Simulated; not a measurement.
**Rb3Mg: what changed settings do**

The reference input for the program (plane-wave DFT with PAW):

```yaml
crystal:
  lattice:
    - [-2.517592, 7.282531, 3.711235]
    - [2.517592, -7.282531, 3.711235]
    - [2.517592, 7.282531, -3.711235]
  atoms:
    - { symbol: Rb, position: [0.240516, 0.949149, 0.291367] }
    - { symbol: Rb, position: [0.909617, 0.409617, 0.5] }
    - { symbol: Rb, position: [0.657782, 0.949149, 0.708633] }
    - { symbol: Mg, position: [0.358756, 0.358756, 0.0] }
basis:
  ecutwfc: 420
kpoints:
  mp_grid: { grid: [4, 4, 4] }
hamiltonian:
  xc: pbe
scf:
  occupations: { method: gaussian, width: 0.1 }
output:
  forces: true
  stress: true
  eigenvalues: true
```

Command:

```bash
dft run input.yaml --threads 1 --pin off --max-ram 1331MiB --backend cpu --events-out ev --progress --plain --runs-dir out
```

The run converges in 9 SCF iterations on 18 irreducible k-points: pressure -0.01 GPa, largest force 0.032 eV/Å, no gap.

The inputs are trials, many of them unsound on purpose. Their numbers show the effect of the settings and aren't properties of the material. Each trial's input is given as a difference from the reference's; energies are extrapolated to zero smearing where there is one, and pressure is positive in compression. Charged cells sit in a uniform background, and their pressures hang on that convention.

**Question.** Trial 1:

```diff
 basis:
+  ecutrho_ratio: 10
 kpoints:
-  mp_grid: { grid: [4, 4, 4] }
+  mp_grid: { grid: [1, 1, 1] }
 hamiltonian:
-  xc: pbe
+  xc: blyp
 scf:
+  convergence: { dr2_threshold: "1e-6 eV" }
```

What happens?

**Answer.** The run converges in 11 SCF iterations on 1 irreducible k-point: pressure 0.54 GPa, largest force 0.221 eV/Å, no gap. It warns that the SCF threshold is loose for the forces; that the SCF threshold is loose for the stress. Forces of BLYP on these PAW sets can be off by 10 %.

**Question.** Trial 2 (volume scaled):

```diff
 crystal:
   lattice:
-    - [-2.517592, 7.282531, 3.711235]
-    - [2.517592, -7.282531, 3.711235]
-    - [2.517592, 7.282531, -3.711235]
+    - [-2.6603943631, 7.6956093052, 3.9217429489]
+    - [2.6603943631, -7.6956093052, 3.9217429489]
+    - [2.6603943631, 7.6956093052, -3.9217429489]
 basis:
+  xc_grid: 4
```

What happens?

**Answer.** The run converges in 9 SCF iterations on 18 irreducible k-points: energy 22.2 meV per atom above the reference, pressure -0.49 GPa, largest force 0.048 eV/Å, no gap.

**Question.** Trial 3 (atom left out):

```diff
 crystal:
   atoms:
-    - { symbol: Rb, position: [0.909617, 0.409617, 0.5] }
 kpoints:
-  mp_grid: { grid: [4, 4, 4] }
+  mp_grid: { grid: [2, 2, 2] }
 output:
+  dos: { method: smearing }
```

What happens?

**Answer.** The run converges in 8 SCF iterations on 5 irreducible k-points: pressure -0.14 GPa, largest force 0.052 eV/Å.

**Question.** Trial 4 (volume scaled):

```diff
 crystal:
   lattice:
-    - [-2.517592, 7.282531, 3.711235]
-    - [2.517592, -7.282531, 3.711235]
-    - [2.517592, 7.282531, -3.711235]
+    - [-2.5342652806, 7.3307610877, 3.7358134315]
+    - [2.5342652806, -7.3307610877, 3.7358134315]
+    - [2.5342652806, 7.3307610877, -3.7358134315]
 kpoints:
-  mp_grid: { grid: [4, 4, 4] }
+  mp_grid: { grid: [1, 1, 1], shift: [0.97, 0.32, 0.9] }
 scf:
-  occupations: { method: gaussian, width: 0.1 }
+  occupations: { method: methfessel_paxton, width: "0.02 Ry" }
+  mixing: { ndim: 3, preconditioner: ldos }
+  max_iter: 96
+relax:
+  adjacent_minimum: "off"
+  f_tol: 0.04
+  max_steps: 5
+accuracy: medium
```

What does the program give?

**Answer.** The relaxation ends after 3 steps and 25 SCF iterations, 4.40 meV per atom in free energy under its start, at 69.40 Å³/atom: energy 70.8 meV per atom above the reference, pressure -0.05 GPa, largest force 0.024 eV/Å, no gap. It warns that the SCF threshold is loose for the stress.

**Question.** Trial 5:

```diff
 kpoints:
-  mp_grid: { grid: [4, 4, 4] }
+  mp_grid: { grid: [1, 1, 1], shift: [0.5, 0.5, 0] }
 hamiltonian:
-  xc: pbe
+  xc: lda
```

What happens?

**Answer.** The run converges in 9 SCF iterations on 1 irreducible k-point: pressure -0.13 GPa, largest force 0.230 eV/Å, no gap.

**Question.** Trial 6 (origin moved):

```diff
 crystal:
   atoms:
-    - { symbol: Rb, position: [0.240516, 0.949149, 0.291367] }
-    - { symbol: Rb, position: [0.909617, 0.409617, 0.5] }
-    - { symbol: Rb, position: [0.657782, 0.949149, 0.708633] }
-    - { symbol: Mg, position: [0.358756, 0.358756, 0.0] }
+    - { symbol: Rb, position: [1.011516, 1.786149, 0.920367] }
+    - { symbol: Rb, position: [1.680617, 1.246617, 1.129] }
+    - { symbol: Rb, position: [1.428782, 1.786149, 1.337633] }
+    - { symbol: Mg, position: [1.129756, 1.195756, 0.629] }
 kpoints:
-  mp_grid: { grid: [4, 4, 4] }
+  mp_grid: { grid: [1, 1, 4], shift: [0, 0, 0.5] }
 scf:
+  mixing:
+    algorithm: broyden
+    ndim: 6
+    preconditioner: kerker_dos
+    q_tf: 0.91
+  initial_density: { chi_scale: 0, normalization: atom }
+  max_iter: 69
```

How does this run end?

**Answer.** The run converges in 9 SCF iterations on 2 irreducible k-points: energy 196 meV per atom above the reference, pressure 0.33 GPa, largest force 0.053 eV/Å, no gap. It warns that the mesh lowers the symmetry.

**Question.** Trial 7:

```diff
+total_charge: 1
 kpoints:
-  mp_grid: { grid: [4, 4, 4] }
+  mp_grid: { grid: [2, 2, 2], shift: [0, 0, 0.5] }
 scf:
-  occupations: { method: gaussian, width: 0.1 }
+  occupations: { method: gaussian, width: 0.023 }
+  max_iter: 300
 output:
+  populations: true
```

What happens?

**Answer.** The run converges in 8 SCF iterations on 3 irreducible k-points: pressure 0.99 GPa (with the neutralising background of the charged cell), largest force 0.094 eV/Å, gap on the sampled k-points 0.19 eV (the reference is a metal, so it comes from the sampling or the changed settings). It warns that the mesh lowers the symmetry.

Wall times: LDA single point (4 atoms), 0.97 s; PBE single point (5 runs, 3 to 4 atoms), 1.9 to 9.2 s each; PBE relaxation (4 atoms), 4.5 s; BLYP single point (4 atoms), 5 s. They ran on one thread (processor not recorded). The times give a sense of scale, and aren't a controlled comparison. The program was a development build.
